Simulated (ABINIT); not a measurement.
# HfS (P-6m2) in ABINIT: further runs

One crystal, HfS, is run at these levels: PBE; tasks: single point.

All numbers are computed with ABINIT 10.8.3 (patched build); they aren't measurements. Logs are shortened: lines on timing, memory, paths and dates and some standing lists are left out, and cuts for length are marked. The log counts tension as positive stress, the text compression.

### Step 1. The cell of the first run

The structure is hexagonal, space group P-6m2 (No. 187). The conventional cell has a = 3.385 Å, b = 3.385 Å, c = 3.429 Å, α = 90.00°, β = 90.00°, γ = 120.00°. Hf (site symmetry -6m2) has 6 S at 2.60 Å as nearest neighbours. Around S (site symmetry -6m2) lie 6 Hf at 2.60 Å.

The cell comes from a database or a generator and needn't be the stable form of this composition.

### Step 2. Single point, PBE, 17.02 Å³/atom (shear strain of 0 %)

The input, run.abi:

```
# Pseudopotentials
pp_dirpath "./"
pseudos "Hf.GGA_PBE-JTH.xml, S.GGA_PBE-JTH.xml"

# Structure
acell 6.3970933118 6.3970933117 6.4803167811
rprim
     1.0000000000     0.0000000000     0.0000000000
    -0.5000000000     0.8660254038     0.0000000000
     0.0000000000     0.0000000000     1.0000000000
ntypat 2
znucl 72 16
natom 2
typat 1 2
xred
     0.0000000000     0.0000000000     0.0000000000
     0.6666666667     0.3333333333     0.5000000000

# Plane-wave basis
ecut 20.0
pawecutdg 40.0
pawxcdev 0

# k points
kptopt 1
ngkpt 9 9 8
nshiftk 1
shiftk 0.0 0.0 0.0

# Exchange and correlation
ixc 11

# Bands and occupations
nband 13
occopt 3
tsmear 0.05 eV

# SCF cycle
nstep 100
tolvrs 1.0e-9

# Output
iomode 3
prtwf 0
prtden 0
prteig 0
prtebands 0
enunit 2
```

Potentials or basis: JTH PAW PBE v2.0.

Command:

```
$ abinit run.abi > log 2>&1
```

run.abo:

```text
.Version 10.8.3 of ABINIT
 Symmetries : space group P-6 m 2 (#187); Bravais hP (primitive hexag.)
================================================================================
 Values of the parameters that define the memory need of the present run
     intxc =       0    ionmov =       0      iscf =      17    lmnmax =      18
     lnmax =       6     mgfft =      30  mpssoang =       3    mqgrid =    3001
     natom =       2  nloc_mem =       2    nspden =       1   nspinor =       1
    nsppol =       1      nsym =      12    n1xccc =       1    ntypat =       2
    occopt =       3   xclevel =       2
       mpw =         997          nfft =       21870          nkpt =          60
 PAW method is used; the additional fine FFT grid is defined by:
   mgfftf=        40    nfftf =     64000
================================================================================
================================================================================

--------------------------------------------------------------------------------
------------- Echo of variables that govern the present computation ------------
--------------------------------------------------------------------------------
 -outvars: echo values of preprocessed input variables --------
            acell      6.3970933118E+00  6.3970933117E+00  6.4803167811E+00 Bohr
              amu      1.78490000E+02  3.20660000E+01
             ecut      2.00000000E+01 Hartree
           enunit           2
                       outvar_i_n : Printing only first  50 k-points.
              ixc          11
                       outvar_i_n : Printing only first  50 k-points.
         kptrlatt        9    0    0      0    9    0      0    0    8
          kptrlen      5.18425342E+01
            natom           2
            nband          13
            ngfft          27      27      30
          ngfftdg          40      40      40
             nkpt          60
            nstep         100
             nsym          12
           ntypat           2
                       prtocc : prtvol=0, do not print more k-points.
           occopt           3
        pawecutdg      4.00000000E+01 Hartree
         pawxcdev           0
           prtden           0
        prtebands           0
           prteig           0
            prtwf           0
            rprim      1.0000000000E+00  0.0000000000E+00  0.0000000000E+00
                      -5.0000000000E-01  8.6602540380E-01  0.0000000000E+00
                       0.0000000000E+00  0.0000000000E+00  1.0000000000E+00
          spgroup         187
           tolvrs      1.00000000E-09
           tsmear      1.83746611E-03 Hartree
            typat      1  2
           useylm           1
                       outvars : Printing only first  50 k-points.
           xangst      0.0000000000E+00  0.0000000000E+00  0.0000000000E+00
                       1.6925979972E+00  9.7722190929E-01  1.7146179788E+00
            xcart      0.0000000000E+00  0.0000000000E+00  0.0000000000E+00
                       3.1985466559E+00  1.8466817728E+00  3.2401583905E+00
             xred      0.0000000000E+00  0.0000000000E+00  0.0000000000E+00
                       6.6666666667E-01  3.3333333333E-01  5.0000000000E-01
            znucl       72.00000   16.00000

================================================================================

 chkinp: Checking input parameters for consistency.

================================================================================
== DATASET  1 ==================================================================

--- !DatasetInfo
iteration_state: {dtset: 1, }
dimensions: {natom: 2, nkpt: 60, mband: 13, nsppol: 1, nspinor: 1, nspden: 1, mpw: 997, }
cutoff_energies: {ecut:  20.0, pawecutdg:  40.0, }
electrons: {nelect:   1.80000000E+01, charge:   0.00000000E+00, occopt:   3.00000000E+00, tsmear:   1.83746611E-03, }
meta: {optdriver: 0, ionmov: 0, optcell: 0, iscf: 17, paral_kgb: 0, }
...

 Exchange-correlation functional for the present dataset will be:
  GGA: Perdew-Burke-Ernzerhof functional - ixc=11
  J.P.Perdew, K.Burke, M.Ernzerhof, PRL 77, 3865 (1996)

 Real(R)+Recip(G) space primitive vectors, cartesian coordinates (Bohr,Bohr^-1):
 R(1)=  6.3970933  0.0000000  0.0000000  G(1)=  0.1563210  0.0902520  0.0000000
 R(2)= -3.1985467  5.5400453  0.0000000  G(2)=  0.0000000  0.1805039  0.0000000
 R(3)=  0.0000000  0.0000000  6.4803168  G(3)=  0.0000000  0.0000000  0.1543134
 Unit cell volume ucvol=  2.2966364E+02 bohr^3
 Angles (23,13,12)=  9.00000000E+01  9.00000000E+01  1.20000000E+02 degrees

 Coarse grid specifications (used for wave-functions):

 getcut: wavevector=  0.0000  0.0000  0.0000  ngfft=  27  27  30
         ecut(hartree)=     20.000   => boxcut(ratio)=   2.02087

 Fine grid specifications (used for densities):

[... 47 lines left out ...]
  sigma(2 2)= -5.13843318E-05  sigma(3 1)=  0.00000000E+00
  sigma(3 3)= -7.31630987E-05  sigma(2 1)= -2.95410185E-13

--- !ResultsGS
iteration_state: {dtset: 1, }
comment   : Summary of ground state results
lattice_vectors:
- [  6.3970933,   0.0000000,   0.0000000, ]
- [ -3.1985467,   5.5400453,   0.0000000, ]
- [  0.0000000,   0.0000000,   6.4803168, ]
lattice_lengths: [   6.39709,    6.39709,    6.48032, ]
lattice_angles: [ 90.000,  90.000, 120.000, ] # degrees, (23, 13, 12)
lattice_volume:   2.2966364E+02
convergence: {deltae: -2.771E-13, res2:  5.667E-10, residm:  9.755E-04, diffor: null, }
etotal    :  -6.04700320E+01
entropy   :   0.00000000E+00
fermie    :   1.54519979E-01
cartesian_stress_tensor: # hartree/bohr^3
- [ -5.13843316E-05,  -2.95410185E-13,   0.00000000E+00, ]
- [ -2.95410185E-13,  -5.13843318E-05,   0.00000000E+00, ]
- [  0.00000000E+00,   0.00000000E+00,  -7.31630987E-05, ]
pressure_GPa:   1.7254E+00
xred      :
- [  0.0000E+00,   0.0000E+00,   0.0000E+00, Hf]
- [  6.6667E-01,   3.3333E-01,   5.0000E-01,  S]
cartesian_forces: # hartree/bohr
- [  8.41833968E-29,   1.45809920E-28,  -0.00000000E+00, ]
- [ -8.41833968E-29,  -1.45809920E-28,  -0.00000000E+00, ]
force_length_stats: {min:   1.68366794E-28, max:   1.68366794E-28, mean:   1.68366794E-28, }
...

 Integrated electronic density in atomic spheres:
 ------------------------------------------------
 Atom  Sphere_radius  Integrated_density
    1        2.41119          9.54983129
    2        1.90380          3.68228408

================================================================================

 ----iterations are completed or convergence reached----

 Mean square residual over all n,k,spin=   63.503E-07; max=  97.551E-05
 reduced coordinates (array xred) for    2 atoms
       0.000000000000      0.000000000000      0.000000000000
       0.666666666667      0.333333333333      0.500000000000
 rms dE/dt=  1.0771E-27; max dE/dt=  1.0771E-27; dE/dt below (all hartree)
    1       0.000000000000     -0.000000000000      0.000000000000
    2       0.000000000000     -0.000000000000      0.000000000000

 cartesian coordinates (angstrom) at end:
    1      0.00000000000000     0.00000000000000     0.00000000000000
    2      1.69259799717282     0.97722190929474     1.71461797883199

 cartesian forces (hartree/bohr) at end:
    1      0.00000000000000     0.00000000000000    -0.00000000000000
    2     -0.00000000000000    -0.00000000000000    -0.00000000000000
 frms,max,avg= 9.7206614E-29 1.4580992E-28   0.000E+00  0.000E+00  0.000E+00 h/b

 cartesian forces (eV/Angstrom) at end:
    1      0.00000000000000     0.00000000000000    -0.00000000000000
    2     -0.00000000000000    -0.00000000000000    -0.00000000000000
 frms,max,avg= 4.9985650E-27 7.4978476E-27   0.000E+00  0.000E+00  0.000E+00 e/A
 length scales=  6.397093311800  6.397093311700  6.480316781100 bohr
              =  3.385195994328  3.385195994275  3.429235957664 angstroms
 Fermi (or HOMO) energy (hartree) =   0.15452   Average Vxc (hartree)=  -0.43529
 Eigenvalues (hartree) for nkpt=  60  k points:
 kpt#   1, nband= 13, wtk=  0.00154, kpt=  0.0000  0.0000  0.0000 (reduced coord)
  -2.14842   -0.99964   -0.99005   -0.99005   -0.44752    0.00463    0.00463    0.01147
   0.03856    0.20979    0.24843    0.24897    0.26173
      occupation numbers for kpt#   1
   2.00000    2.00000    2.00000    2.00000    2.00000    2.00000    2.00000    2.00000
   2.00000    0.00000    0.00000    0.00000    0.00000
 prteigrs : prtvol=0 or 1, do not print more k-points.

 Fermi (or HOMO) energy (eV) =   4.20470   Average Vxc (eV)= -11.84488
 Eigenvalues (   eV  ) for nkpt=  60  k points:
 kpt#   1, nband= 13, wtk=  0.00154, kpt=  0.0000  0.0000  0.0000 (reduced coord)
 -58.46135  -27.20165  -26.94070  -26.94070  -12.17777    0.12612    0.12612    0.31207
   1.04928    5.70876    6.76011    6.77485    7.12196
 prteigrs : prtvol=0 or 1, do not print more k-points.

--- !EnergyTerms
iteration_state     : {dtset: 1, }
comment             : Components of total free energy in Hartree
kinetic             :  9.99743647721646E+00
hartree             :  7.15992270938812E+00
xc                  : -1.28040330526069E+01
Ewald energy        : -5.04323222722907E+01
psp_core            :  7.52902450795355E+00
local_psp           : -3.93561968282687E+00
PAW spherical_terms : -1.79843897744176E+01
internal            : -6.04699810875839E+01
'-kT*entropy'       : -3.78805356049661E-05
total_energy        : -6.04700189681195E+01
total_energy_eV     : -1.64547304244330E+03
...

--- !EnergyTermsDC
iteration_state     : {dtset: 1, }
comment             : '"Double-counting" decomposition of free energy'
band_energy         : -1.12142557944743E+01
Ewald energy        : -5.04323222722907E+01
psp_core            :  7.52902450795355E+00
xc_dc               : -1.21344295187470E+01
PAW spherical_terms :  5.78198895343565E+00
internal            : -6.04699941241228E+01
'-kT*entropy'       : -3.78805356049661E-05
total_energy_dc     : -6.04700320046584E+01
total_energy_dc_eV  : -1.64547339718559E+03
...

--- !EnergyTermsWithPAWCore
iteration_state     : {dtset: 1, }
comment             : 'Components of total free energy, including PAW core contributions'
Total energy        : -1.54777933438811E+04
Total energy DC     : -1.54777933569176E+04
Total energy (eV)   : -4.21172212915822E+05
Total energy DC (eV): -4.21172213270564E+05
...

 Cartesian components of stress tensor (hartree/bohr^3)
  sigma(1 1)= -5.13843316E-05  sigma(3 2)=  0.00000000E+00
  sigma(2 2)= -5.13843318E-05  sigma(3 1)=  0.00000000E+00
  sigma(3 3)= -7.31630987E-05  sigma(2 1)= -2.95410185E-13

-Cartesian components of stress tensor (GPa)         [Pressure=  1.7254E+00 GPa]
- sigma(1 1)= -1.51177923E+00  sigma(3 2)=  0.00000000E+00
- sigma(2 2)= -1.51177924E+00  sigma(3 1)=  0.00000000E+00
- sigma(3 3)= -2.15253268E+00  sigma(2 1)= -8.69126772E-09

== END DATASET(S) ==============================================================
================================================================================

 -outvars: echo values of variables after computation  --------
            acell      6.3970933118E+00  6.3970933117E+00  6.4803167811E+00 Bohr
           etotal     -6.0470032005E+01
            fcart      8.4183396800E-29  1.4580992041E-28 -0.0000000000E+00
                      -8.4183396800E-29 -1.4580992041E-28 -0.0000000000E+00
            rprim      1.0000000000E+00  0.0000000000E+00  0.0000000000E+00
                      -5.0000000000E-01  8.6602540380E-01  0.0000000000E+00
                       0.0000000000E+00  0.0000000000E+00  1.0000000000E+00
           strten     -5.1384331642E-05 -5.1384331795E-05 -7.3163098663E-05
                       0.0000000000E+00  0.0000000000E+00 -2.9541018547E-13
           xangst      0.0000000000E+00  0.0000000000E+00  0.0000000000E+00
                       1.6925979972E+00  9.7722190929E-01  1.7146179788E+00
             xred      0.0000000000E+00  0.0000000000E+00  0.0000000000E+00
                       6.6666666667E-01  3.3333333333E-01  5.0000000000E-01
 Calculation completed.
```

Wall time 18 s (1 thread of Arm Neoverse V2, shared host); peak memory 0.12 GiB.

Results:

```
Free energy                                           : -1645.4734 eV
Pressure                                              : 1.7 GPa
Band gap on the k mesh                                : none (metal or under the smearing width)
Valence electrons inside the program's atomic spheres : Hf 9.55; S 3.68
```

### Step 3. Single point, PBE, 17.01 Å³/atom (shear strain of -4 %)

run.abi: that of step 2 with these lines changed.

```diff
@@ -5,6 +5,6 @@
 # Structure
-acell 6.3970933118 6.3970933117 6.4803167811
+acell 6.3983726025 6.5082086195 6.4803167811
 rprim
-     1.0000000000     0.0000000000     0.0000000000
-    -0.5000000000     0.8660254038     0.0000000000
+     0.9998000600    -0.0199960012     0.0000000000
+    -0.5084882424     0.8610689330     0.0000000000
      0.0000000000     0.0000000000     1.0000000000
@@ -17,2 +17,5 @@
      0.6666666667     0.3333333333     0.5000000000
+chkprim 0
+chksymtnons 0
+tolsym 1.0e-6
```

Potentials or basis: JTH PAW PBE v2.0.

Command:

```
$ abinit run.abi > log 2>&1
```

Run time: 65 s. Hardware: 1 thread of Arm Neoverse V2, shared host; peak memory 0.19 GiB.

The run converged. Its results:

```yaml
Free_energy: -1645.4583 eV
Pressure: 1.9 GPa
Largest_force: 0.208 eV/Å
Band_gap_on_the_k_mesh: none (metal or under the smearing width)
Valence_electrons_inside_the_program's_atomic_spheres: Hf 9.55; S 3.67
```
